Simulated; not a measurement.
All numbers below come from an electronic-structure code, DFT PBEsol, scalar-relativistic, plane waves, PAW.

Settings: cutoff 420 eV, Γ-centred mesh 6×6×6 on the computed 5-atom cell, Gaussian smearing of 0.02 eV; no spin polarisation.

Structure with the computed forces (eV/Å) in the last three columns:

```xyz
5
Lattice="5.0534 0.0000 0.0000 -2.5267 4.3366 0.0443 0.0000 0.0526 5.1781" Properties=species:S:1:pos:R:3:forces:R:3 pbc="T T T" pressure_GPa=3.85
K     2.5267    1.4712    3.7720    0.0000    0.0100   -0.0170
K     0.0000    2.8925    1.5000    0.0000    0.0770    0.0000
Pd    0.0000   -0.0002   -0.0068    0.0000    0.0500   -0.2780
C     0.0000    0.0293    3.1682    0.0000   -0.0270    5.9840
C     0.0000    0.0488    1.9671    0.0000   -0.1100   -5.6890
```

Stress tensor (GPa, compression positive):

```
 0.36  0.00  0.00
 0.00  0.66 -0.29
 0.00 -0.29 10.54
```

The PBEsol single point behind this (5 atoms in its input) took 18 s on one thread (processor not recorded). The program was a development build.
